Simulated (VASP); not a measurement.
# Mg3Sb2 (P-3m1) in VASP: a series of runs

One crystal, Mg3Sb2, is run at these levels: PBEsol+D3(BJ), PBE; tasks: relaxation of cell and atoms, single point.

Everything below comes from runs of VASP 6.6.1. Logs are shortened: lines on timing, memory, paths and dates and some standing lists are left out, and cuts for length are marked.

## 1. The structure

The structure is trigonal, space group P-3m1 (No. 164). The conventional cell has a = 4.582 Å, b = 4.582 Å, c = 7.244 Å, α = 90.00°, β = 90.00°, γ = 120.00°. Sb (site symmetry 3m) is surrounded by 7 Mg at 2.82 to 3.15 Å. Around Mg (site symmetry -3m) lie 6 Sb at 3.15 Å. Mg (site symmetry 3m) is surrounded by 4 Sb at 2.82 to 2.86 Å.

## 2. Relaxation of cell and atoms, PBEsol+D3(BJ)

INCAR

```
PREC     = Accurate       # precision mode
ENCUT    = 600            # plane-wave cutoff, eV
EDIFF    = 1E-6           # SCF threshold, eV
ISMEAR   = -1             # smearing method
SIGMA    = 0.05           # smearing width, eV
LREAL    = F              # projectors in reciprocal space
LASPH    = T              # aspherical terms in the spheres
NELM     = 80             # most SCF steps
ALGO     = Normal         # electronic algorithm
ISIF     = 3              # what is computed and relaxed
LWAVE    = F              # write WAVECAR
LCHARG   = F              # write CHGCAR
GGA      = PS             # functional
IVDW     = 12             # dispersion correction
IBRION   = 2              # ionic algorithm
NSW      = 60             # ionic steps
EDIFFG   = -0.005         # ionic threshold
```

KPOINTS

```
Automatic mesh
0
Gamma
  7 7 4
```

POSCAR

```
Mg3Sb2
1.0
    4.5820000000      0.0000000000      0.0000000000
   -2.2910000000      3.9681284001      0.0000000000
    0.0000000000      0.0000000000      7.2440000000
Sb Mg
2 3
Direct
    0.6666666667      0.3333333333      0.7650000000
    0.3333333333      0.6666666667      0.2350000000
    0.0000000000      0.0000000000      0.0000000000
    0.6666666667      0.3333333333      0.3700000000
    0.3333333333      0.6666666667      0.6300000000
```

Potentials or basis: VASP PAW PBE potentials, release 64 (Sb, Mg).

Run with:

```sh
> cat potpaw_PBE.64/Sb/POTCAR potpaw_PBE.64/Mg/POTCAR > POTCAR
> mpirun -np 1 vasp_std > vasp.out
```

OUTCAR:

```text
PREC = Accurate
   ENCUT = 600
   EDIFF = 1E-6
   ISMEAR = -1
   LREAL = F
   LASPH = T
   NELM = 80
   ISIF = 3
   GGA = PS
   IVDW = 12
   IBRION = 2
   NSW = 60
   EDIFFG = -0.005
 IVDW          = 12

 ion  position               nearest neighbor table
   1  0.667  0.333  0.765-   5 2.82   5 2.82   5 2.82   4 2.86   3 3.15   3 3.15   3 3.15
   2  0.333  0.667  0.235-   4 2.82   4 2.82   4 2.82   5 2.86   3 3.15   3 3.15   3 3.15
   3  0.000  0.000  0.000-   1 3.15   2 3.15   2 3.15   1 3.15   1 3.15   2 3.15
   4  0.667  0.333  0.370-   2 2.82   2 2.82   2 2.82   1 2.86   5 3.25   5 3.25   5 3.25
   5  0.333  0.667  0.630-   1 2.82   1 2.82   1 2.82   2 2.86   4 3.25   4 3.25   4 3.25

  LATTYP: Found a hexagonal cell.
 ALAT       =     4.5820000000
 C/A-ratio  =     1.5809690092

  Lattice vectors:

 A1 = (   4.5820000000,   0.0000000000,   0.0000000000)
 A2 = (  -2.2910000000,   3.9681284001,   0.0000000000)
 A3 = (   0.0000000000,   0.0000000000,   7.2440000000)

Analysis of symmetry for initial positions (statically):
=====================================================================
 Subroutine PRICEL returns:
 Original cell was already a primitive cell.

 Routine SETGRP: Setting up the symmetry group for a
 hexagonal supercell.

 Subroutine GETGRP returns: Found 12 space group operations
 (whereof 12 operations were pure point group operations)
 out of a pool of 24 trial point group operations.

The static configuration has the point symmetry D_3d.

Analysis of symmetry for dynamics (positions and initial velocities):
=====================================================================
 Subroutine PRICEL returns:
 Original cell was already a primitive cell.

 Routine SETGRP: Setting up the symmetry group for a
 hexagonal supercell.

 Subroutine GETGRP returns: Found 12 space group operations
 (whereof 12 operations were pure point group operations)
 out of a pool of 24 trial point group operations.

The dynamic configuration has the point symmetry D_3d.

 Subroutine INISYM returns: Found 12 space group operations
 (whereof 12 operations are pure point group operations),
 and found     1 'primitive' translations

----------------------------------------------------------------------------------------

                                     Primitive cell

  volume of cell :     131.7101

  direct lattice vectors                    reciprocal lattice vectors
     4.582000000  0.000000000  0.000000000     0.218245308  0.126003987  0.000000000
    -2.291000000  3.968128400  0.000000000     0.000000000  0.252007974  0.000000000
     0.000000000  0.000000000  7.244000000     0.000000000  0.000000000  0.138045279

  length of vectors
     4.582000000  4.582000000  7.244000000     0.252007974  0.252007974  0.138045279

  position of ions in fractional coordinates (direct lattice)
     0.666666667  0.333333333  0.765000000
     0.333333333  0.666666667  0.235000000
[... 100 lines left out ...]
   IALGO  =     38    algorithm
   IMIX   =      4    mixing-type and parameters
     AMIX     =   0.40;   BMIX     =  1.00
     AMIX_MAG =   1.60;   BMIX_MAG =  1.00
  volume/ion in A,a.u.               =      26.34       177.76
  Fermi-wavevector in a.u.,A,eV,Ry     =   0.810790  1.532171  8.944205  0.657381
  Thomas-Fermi vector in A             =   1.920030
   LORBIT       =      0    0 simple, 1 ext, 2 COOP (PROOUT), +10 PAW based schemes
   GGA     = PS    functional components
   LHFCALC =     F    Hartree Fock is set to
   AEXX    =    0.0000 exact exchange contribution
   IVDW    =    12    specifies the selected vdW correction
   LEPSILON=     F    determine dielectric tensor
   LRPA    =     F    only Hartree local field effects (RPA)
 conjugate gradient relaxation of ions
 non-spin polarized calculation
  energy-cutoff  :      600.00
  volume of cell :      131.71
 maximum number of plane-waves:      4408
 NGX is ok and might be reduce to    40
   NGX = 19   NGY = 19   NGZ = 29

--------------------------------------- Ionic step        1  -------------------------------------------

 number of electron      16.0000000 magnetization

 Free energy of the ion-electron system (eV)
  ---------------------------------------------------
  ext. energy  EPLUGINS =         0.00000000
  ---------------------------------------------------
  free energy    TOTEN  =       -16.11366207 eV

  energy without entropy =      -16.11317847  energy(sigma->0) =      -16.11342027

------------------------ aborting loop because EDIFF is reached ----------------------------------------

 Edisp (eV)   -1.64657

 E8    (eV) :    -1.1130
[... 114 lines left out ...]
  FREE ENERGIE OF THE ION-ELECTRON SYSTEM (eV)
  ---------------------------------------------------
  free  energy   TOTEN  =       -17.8425359342 eV

  energy  without entropy=      -17.8420962385  energy(sigma->0) =      -17.84231609

[... ionic steps 4 to 7 ...]

--------------------------------------- Ionic step        8  -------------------------------------------

 number of electron      16.0000000 magnetization

------------------------ aborting loop because EDIFF is reached ----------------------------------------
[... 81 lines left out ...]
--------------------------------------- Ionic step       10  -------------------------------------------

 number of electron      16.0000000 magnetization

 Free energy of the ion-electron system (eV)
  ---------------------------------------------------
  ext. energy  EPLUGINS =         0.00000000
  ---------------------------------------------------
  free energy    TOTEN  =       -16.11678062 eV

  energy without entropy =      -16.11545673  energy(sigma->0) =      -16.11611868

 E-fermi :   5.0174     XC(G=0):  -9.1204

 val. band max:        4.9896139544   @ k =   0.0000   0.0000   0.0000
 cond. band min:       5.1636566749   @ k =   0.0000   0.4286   0.2500
 fundamental gap:      0.1740427205
 Fermi energy:         5.0174213000

 k-point     1 :       0.0000    0.0000    0.0000
  band No.  band energies     occupation
      1      -5.7576      2.00000
      2      -4.3188      2.00000
      3      -0.3072      2.00000
      4       3.7088      2.00000
      5       3.7088      2.00000
      6       4.4836      1.99995
      7       4.4836      1.99995
      8       4.9896      1.27112
      9       6.1546      0.00000
     10       6.2835      0.00000
     11       7.9504      0.00000
     12       7.9504      0.00000
[... 331 lines left out ...]
 k-point    24 :       0.4286   -0.0000    0.5000
  band No.  band energies     occupation
      1      -4.4042      2.00000
      2      -4.2712      2.00000
      3      -0.1828      2.00000
      4       0.1706      2.00000
      5       2.8916      2.00000
      6       3.1126      2.00000
      7       3.2333      2.00000
      8       3.2506      2.00000
      9       5.4686      0.00024
     10       6.2186      0.00000
     11       6.8167      0.00000
     12       7.1581      0.00000

 [... further k-points ...]

------------------------ aborting loop because EDIFF is reached ----------------------------------------

 Edisp (eV)   -1.76138

 E8    (eV) :    -1.1903
[... 28 lines left out ...]
  FREE ENERGIE OF THE ION-ELECTRON SYSTEM (eV)
  ---------------------------------------------------
  free  energy   TOTEN  =       -17.8781646940 eV

  energy  without entropy=      -17.8768408060  energy(sigma->0) =      -17.87750275

 reached required accuracy - stopping structural energy minimisation
```

OSZICAR:

```text
N       E                     dE             d eps       ncg     rms          rms(c)
DAV:   1     0.549148494917E+02    0.54915E+02   -0.57652E+03   672   0.114E+03
DAV:   2    -0.120225644580E+02   -0.66937E+02   -0.61856E+02   812   0.149E+02
DAV:   3    -0.166883992385E+02   -0.46658E+01   -0.44569E+01   884   0.401E+01
DAV:   4    -0.167813206263E+02   -0.92921E-01   -0.92739E-01   804   0.601E+00
[... 65 lines left out ...]
       N       E                     dE             d eps       ncg     rms          rms(c)
DAV:   1    -0.161168023000E+02   -0.15581E-02   -0.41010E-04   748   0.107E-01    0.174E-02
DAV:   2    -0.161167856454E+02    0.16655E-04   -0.31231E-05   708   0.328E-02    0.103E-02
DAV:   3    -0.161167809627E+02    0.46827E-05   -0.14509E-05   768   0.177E-02    0.230E-03
DAV:   4    -0.161167806224E+02    0.34032E-06   -0.31678E-07   344   0.433E-03
  10 F= -.17878165E+02 E0= -.17877503E+02  d E =-.673952E-04
```

Run time: 2.7 min. Hardware: 1 thread of AMD EPYC 9R45 (Zen 5), shared host; peak memory 0.31 GiB.

What came out:

* Free energy: -17.8782 eV
* Relaxed volume: 24.64 Å³/atom
* Relaxed cell: a = 4.491 Å, b = 4.491 Å, c = 7.053 Å, α = 90.00°, β = 90.00°, γ = 120.00°
* Space group after relaxing (to 0.05 Å): P-3m1 (No. 164)
* Energy gained by relaxing: 23.6 meV/atom
* Ionic steps: 10
* Pressure after relaxing: 0.0 GPa
* Largest force after relaxing: 0.004 eV/Å
* Band gap on the k mesh: 0.17 eV, indirect (least direct gap 1.17 eV)
* Dispersion energy per atom: -0.352 eV

Forces in eV/Å, atoms in the order of the input:
```
Sb   0.000  0.000  0.000
Sb   0.000  0.000  0.000
Mg   0.000  0.000  0.000
Mg   0.000  0.000  0.004
Mg   0.000  0.000 -0.004
```

The path:
```tsv
step	energy change (eV)	largest force (eV/Å)	pressure (GPa)	volume (Å³)
1	0.0000	0.4696	-2.42	131.71
2	-0.0811	0.4889	0.10	124.28
3	-0.0823	0.4908	0.50	123.28
4	-0.1050	0.2761	0.29	123.23
5	-0.1158	0.0606	0.06	123.16
6	-0.1178	0.0175	-0.06	123.36
7	-0.1179	0.0087	-0.09	123.40
8	-0.1179	0.0076	-0.09	123.40
9	-0.1179	0.0034	0.04	123.09
10	-0.1179	0.0043	0.00	123.19
```

Final structure:
```
Sb Mg
1.0
     4.49086    0.00000    0.00000
    -2.24543    3.88920    0.00000
     0.00000    0.00000    7.05327
Sb Mg
2 3
Direct
  0.66667 0.33333 0.77857
  0.33333 0.66667 0.22143
  0.00000 0.00000 0.00000
  0.66667 0.33333 0.36782
  0.33333 0.66667 0.63218
```

Levels at points of the mesh, in eV from the valence-band top:
| k point | band 4 | band 5 | band 6 | band 7 | band 8 | band 9 | band 10 | band 11 | band 12 |
| --- | --- | --- | --- | --- | --- | --- | --- | --- | --- |
| (0.00, 0.00, 0.00) | -1.28 | -1.28 | -0.51 | -0.51 | 0.00 | 1.17 | 1.29 | 2.96 | 2.96 |
| (0.00, 0.00, 0.50) | -3.21 | -0.92 | -0.92 | -0.89 | -0.89 | 1.67 | 1.95 | 2.59 | 2.59 |

Caveat: the PAW data sets were made with another functional, which shifts forces and pressure a little; spin-orbit coupling is left out, which moves the levels of the heavy elements; an odd mesh through Γ misses points on the zone boundary, where band edges often lie.

## 3. Single point, PBE

INCAR

```
PREC = Accurate
ENCUT = 520
EDIFF = 1E-6
ISMEAR = 0
SIGMA = 0.014
LREAL = False
LASPH = True
NELM = 60
ALGO = Normal
ISIF = 2
LWAVE = False
LCHARG = True
GGA = PE
LELF = True
LVHAR = True
```

KPOINTS is that of step 2.

POSCAR is that of step 2.

Potentials or basis: VASP PAW PBE potentials, release 64 (Sb, Mg).

Run with:

```sh
> cat potpaw_PBE.64/Sb/POTCAR potpaw_PBE.64/Mg/POTCAR > POTCAR
> mpirun -np 1 vasp_std > vasp.out
```

It took 35 s on 1 thread of Intel Xeon Platinum 8559C (Emerald Rapids), shared host; peak memory 0.26 GiB.

It converged, with:

| Item | Value |
| --- | --- |
| Free energy | -14.6039 eV |
| Pressure | 1.0 GPa |
| Largest force | 0.497 eV/Å |
| Band gap on the k mesh | 0.34 eV, indirect (least direct gap 1.17 eV) |

Forces on the atoms (eV/Å):
```
Sb   0.000  0.000  0.497
Sb   0.000  0.000 -0.497
Mg   0.000  0.000  0.000
Mg   0.000  0.000 -0.152
Mg   0.000  0.000  0.152
```

Stress tensor (GPa, compression positive):
```
0.72 0.00 0.00
0.00 0.72 0.00
0.00 0.00 1.43
```

Levels at points of the mesh, in eV from the valence-band top:
| k point | band 6 | band 7 | band 8 | band 9 | band 10 | band 11 |
| --- | --- | --- | --- | --- | --- | --- |
| (0.00, 0.00, 0.00) | -0.32 | -0.32 | 0.00 | 1.17 | 1.34 | 3.14 |
| (0.00, 0.00, 0.50) | -0.77 | -0.60 | -0.60 | 1.87 | 1.95 | 2.83 |

Caveat: spin-orbit coupling is left out, which moves the levels of the heavy elements; an odd mesh through Γ misses points on the zone boundary, where band edges often lie. Expect the measured gap to be larger: semilocal functionals such as PBE lack the derivative discontinuity.
